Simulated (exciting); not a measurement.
# MnAu (Pm-3m) in exciting: reference runs

How does MnAu come out in PBE? The cell is run as given.

Everything below comes from runs of exciting sodium. Logs are shortened: lines on timing, memory, paths and dates and some standing lists are left out, and cuts for length are marked.

## 1. The structure

Symmetry: Pm-3m, No. 221, cubic system. Conventional cell: a = 3.208 Å, b = 3.208 Å, c = 3.208 Å, α = 90.00°, β = 90.00°, γ = 90.00°. Around Au (site symmetry m-3m) lie 8 Mn at 2.78 Å. Mn (site symmetry m-3m) has 8 Au at 2.78 Å as nearest neighbours.

The cell comes from a database or a generator and needn't be the stable form of this composition.

## 2. Single point, PBE, collinear spin, ferromagnetic start

Contents of input.xml:

```xml
<input>
  <title>MnAu</title>
  <structure speciespath="./" tshift="false">
    <crystal scale="1">
      <basevect>6.061784226358 0.000000000000 0.000000000000</basevect>
      <basevect>0.000000000000 6.061784226358 0.000000000000</basevect>
      <basevect>0.000000000000 0.000000000000 6.061784226358</basevect>
    </crystal>
    <species speciesfile="Au.xml" rmt="2.3">
      <atom coord="0.000000000000 0.000000000000 0.000000000000" bfcmt="0 0 0"/>
    </species>
    <species speciesfile="Mn.xml" rmt="2">
      <atom coord="0.500000000000 0.500000000000 0.500000000000" bfcmt="0 0 -8"/>
    </species>
  </structure>
  <groundstate do="fromscratch" ngridk="8 8 8" rgkmax="9" gmaxvr="14" lmaxapw="10" lmaxmat="10" lmaxvr="8" xctype="GGA_PBE" stype="Fermi Dirac" swidth="0.00183747" nempty="28" ValenceRelativity="iora*" epsengy="1e-05" epspot="1e-05" maxscl="90" tforce="true" outputlevel="normal">
    <spin reducebf="0.5"/>
  </groundstate>
</input>
```

Potentials or basis: all-electron LAPW+lo, shipped species files, valence relativity iora*.

Launch:

```console
$ OMP_NUM_THREADS=1 exciting_smp
```

INFO.OUT:

```text
================================================================================
EXCITING SODIUM started
All units are atomic (Hartree, Bohr, etc.)
================================================================================

********************************************************************************
* Ground-state run starting from atomic densities                              *
********************************************************************************

++++++++++++++++++++++++++++++++++++++++++++++++++++++++++++++++++++++++++++++++
+ Starting initialization                                                      +
++++++++++++++++++++++++++++++++++++++++++++++++++++++++++++++++++++++++++++++++

 Lattice vectors (cartesian) :
      6.0617842264      0.0000000000      0.0000000000
      0.0000000000      6.0617842264      0.0000000000
      0.0000000000      0.0000000000      6.0617842264

 Reciprocal lattice vectors (cartesian) :
      1.0365240782      0.0000000000      0.0000000000
      0.0000000000      1.0365240782      0.0000000000
      0.0000000000      0.0000000000      1.0365240782

 Unit cell volume                           :     222.7416435263
 Brillouin zone volume                      :       1.1136229827

 Species :    1 (Au)
     parameters loaded from                 :    Au.xml
     name                                   :    gold
     nuclear charge                         :     -79.00000000
     electronic charge                      :      79.00000000
     atomic mass                            :  359048.05590000
     muffin-tin radius                      :       2.30000000
     # of radial points in muffin-tin       :     450

     atomic positions (lattice) :
       1 :   0.00000000  0.00000000  0.00000000

     magnetic fields (cartesian) :
       1 :   0.00000000  0.00000000  0.00000000

 Species :    2 (Mn)
     parameters loaded from                 :    Mn.xml
     name                                   :    manganese
     nuclear charge                         :     -25.00000000
     electronic charge                      :      25.00000000
     atomic mass                            :  100145.93690000
     muffin-tin radius                      :       2.00000000
     # of radial points in muffin-tin       :     350

     atomic positions (lattice) :
       1 :   0.50000000  0.50000000  0.50000000

     magnetic fields (cartesian) :
       1 :   0.00000000  0.00000000 -8.00000000

 Total number of atoms per unit cell        :       2

 Spin treatment                             :    spin-polarised
 Global magnetic field (cartesian) :        0.00000000   0.00000000   0.00000000
 collinear magnetisation in z-direction

 Number of Bravais lattice symmetries       :      48
 Number of crystal symmetries               :      48

 k-point grid                               :       8    8    8
 Total number of k-points                   :      35
 k-point set is reduced with crystal symmetries

 R^MT_min * |G+k|_max (rgkmax)              :       9.00000000
 Species with R^MT_min                      :       2 (Mn)
 Maximum |G+k| for APW functions            :       4.50000000
 Maximum |G| for potential and density      :      14.00000000

 G-vector grid sizes                        :      30    30    30
 Total number of G-vectors                  :   10395

 Maximum angular momentum used for
     APW functions                          :      10
     computing H and O matrix elements      :      10
     potential and density                  :       8
     inner part of muffin-tin               :       2

 Total nuclear charge                       :    -104.00000000
 Total electronic charge                    :     104.00000000
 Total core charge                          :      58.00000000
 Total valence charge                       :      46.00000000

 Number of empty states                     :      28
 Total number of valence states             :     104

 Maximum Hamiltonian size                   :     399
 Maximum number of plane-waves              :     360
 Total number of local-orbitals             :      39

 Exchange-correlation type                  :      20
     Perdew-Burke-Ernzerhof, Phys. Rev. Lett. 77, 3865 (1996)
     Generalised gradient approximation (GGA)

 Smearing scheme                            :    Fermi-Dirac
 Smearing width                             :       0.00183747

 Using multisecant Broyden potential mixing

++++++++++++++++++++++++++++++++++++++++++++++++++++++++++++++++++++++++++++++++
+ Ending initialization                                                        +
++++++++++++++++++++++++++++++++++++++++++++++++++++++++++++++++++++++++++++++++

********************************************************************************
* Groundstate module started                                                   *
********************************************************************************
 Output level for this task is set to normal

++++++++++++++++++++++++++++++++++++++++++++++++++++++++++++++++++++++++++++++++
+ Self-consistent loop started                                                 +
++++++++++++++++++++++++++++++++++++++++++++++++++++++++++++++++++++++++++++++++
 Density and potential initialised from atomic data

++++++++++++++++++++++++++++++++++++++++++++++++++++++++++++++++++++++++++++++++
+ SCF iteration number :    1                                                  +
++++++++++++++++++++++++++++++++++++++++++++++++++++++++++++++++++++++++++++++++
 Total energy                               :    -20160.78786974
 _______________________________________________________________
 Fermi energy                               :         0.33806894
 Kinetic energy                             :     23096.24791609
 Coulomb energy                             :    -42839.52335187
 Exchange energy                            :      -411.52103934
 Correlation energy                         :        -5.99139462
 No external B-field energy in total energy

 DOS at Fermi energy (states/Ha/cell)       :       130.15365696

 Electron charges :
     core                                   :        58.00000000
     core leakage                           :         0.00154741
     valence                                :        46.00000000
     interstitial                           :         4.58967507
     charge in muffin-tin spheres :
                  atom     1    Au          :        75.42818249
                  atom     2    Mn          :        23.98214244
     total charge in muffin-tins            :        99.41032493
     total charge                           :       104.00000000
[... 832 lines left out ...]
 Moments :
     interstitial                           :         0.29925424
     moment in muffin-tin spheres :
                  atom     1    Au          :         0.08079447
                  atom     2    Mn          :         3.67457321
     total moment in muffin-tins            :         3.75536768
     total moment                           :         4.05462192

 RMS change in effective potential (target) :  0.623777E-08  ( 0.100000E-04)
 Absolute change in total energy   (target) :  0.227043E-06  ( 0.100000E-04)
 Charge distance                   (target) :  0.172563E-08  ( 0.100000E-04)
 Abs. change in max-nonIBS-force   (target) :   0.00000      ( 0.500000E-04)

++++++++++++++++++++++++++++++++++++++++++++++++++++++++++++++++++++++++++++++++
| Convergency criteria checked for the last 2 iterations                       +
| Convergence targets achieved. Performing final SCF iteration                 +
++++++++++++++++++++++++++++++++++++++++++++++++++++++++++++++++++++++++++++++++
 Total energy                               :    -20206.57299255
 _______________________________________________________________
 Fermi energy                               :         0.37527112
 Kinetic energy                             :     23060.85558990
 Coulomb energy                             :    -42849.54750798
 Exchange energy                            :      -411.89480084
 Correlation energy                         :        -5.98627363
 No external B-field energy in total energy

 DOS at Fermi energy (states/Ha/cell)       :        36.02643444

 Electron charges :
     core                                   :        58.00000000
     core leakage                           :         0.00143139
     valence                                :        46.00000000
     interstitial                           :         4.39365235
     charge in muffin-tin spheres :
                  atom     1    Au          :        76.79673855
                  atom     2    Mn          :        22.80960910
     total charge in muffin-tins            :        99.60634765
     total charge                           :       104.00000000

 Moments :
     interstitial                           :         0.29925421
     moment in muffin-tin spheres :
                  atom     1    Au          :         0.08079447
                  atom     2    Mn          :         3.67457311
     total moment in muffin-tins            :         3.75536758
     total moment                           :         4.05462179

++++++++++++++++++++++++++++++++++++++++++++++++++++++++++++++++++++++++++++++++
+ Self-consistent loop stopped                                                 +
++++++++++++++++++++++++++++++++++++++++++++++++++++++++++++++++++++++++++++++++
 STATE.OUT is written

--------------------------------------------------------------------------------
- Writing atomic positions and forces                                          -
--------------------------------------------------------------------------------

 Atomic positions (lattice) :
 atom     1  Au  :     0.00000000    0.00000000    0.00000000
 atom     2  Mn  :     0.50000000    0.50000000    0.50000000

 Total atomic forces including IBS (cartesian) :
 atom     1  Au  :     0.00000000    0.00000000    0.00000000
 atom     2  Mn  :    -0.00000000   -0.00000000    0.00000000

 Atomic force components including IBS (cartesian) :
 atom     1  Au  :     0.00000000   -0.00000000    0.00000000   HF force
                 :    -0.00000000    0.00000000   -0.00000000   core correction
                 :    -0.00000000   -0.00000000   -0.00000000   IBS correction
 atom     2  Mn  :    -0.00000000    0.00000000    0.00000000   HF force
                 :     0.00000000    0.00000000    0.00000000   core correction
                 :     0.00000000    0.00000000    0.00000000   IBS correction

********************************************************************************
* Groundstate module stopped                                                   *
********************************************************************************

--------------------------------------------------------------------------------
- CAUTION! Warnings have been written in file WARNING.OUT !                    -
--------------------------------------------------------------------------------
================================================================================
| EXCITING SODIUM stopped                                                      =
================================================================================
```

It took 4.8 min on 1 thread of Arm Neoverse V1, shared host; peak memory 0.14 GiB.

Results:

```
Free energy                                       : -549848.8729 eV
Band gap on the k mesh                            : none (metal or under the smearing width)
Net moment                                        : 4.05 μB per cell
Site moments                                      : Au +0.08; Mn +3.67 μB
All electrons inside the program's atomic spheres : Au 76.80; Mn 22.81 (radii Au 2.3, Mn 2.0 bohr)
```

Levels at points of the mesh, in eV from the Fermi level:
Spin up:
```csv
k point,band 23,band 24,band 25,band 26,band 27,band 28
"(0.00, 0.00, 0.00)",-1.51,-1.51,-1.51,6.18,6.18,6.18
"(0.50, 0.00, 0.00)",-2.70,-2.20,-2.19,-1.30,12.17,12.17
"(0.50, 0.50, 0.00)",-1.28,-1.28,-0.91,-0.91,2.46,5.05
"(0.50, 0.50, 0.50)",-1.93,-1.93,3.19,5.44,5.53,5.53
```
Spin down:
```tsv
k point	band 17	band 18	band 19	band 20	band 21	band 22	band 23	band 24	band 25	band 26
(0.00, 0.00, 0.00)	-5.97	-3.98	-3.98	-3.98	0.83	0.83	1.79	1.79	1.79	6.65
(0.50, 0.00, 0.00)	-4.52	-4.52	-3.97	-3.72	-2.12	-0.01	0.54	0.54	1.37	2.36
(0.50, 0.50, 0.00)	-4.79	-4.79	-3.01	-1.51	-0.55	-0.55	1.15	1.83	1.83	2.13
(0.50, 0.50, 0.50)	-5.68	-2.96	-2.96	-1.26	-1.26	-1.26	2.16	2.16	3.13	6.83
```

Caveat: the log's total energy holds no entropy term; the free energy is that total less TS from the occupations; the basis of Au and Ba changes in steps between geometries, so energy differences can be off by several meV. Spin-orbit coupling is left out, which matters for the levels of Au.
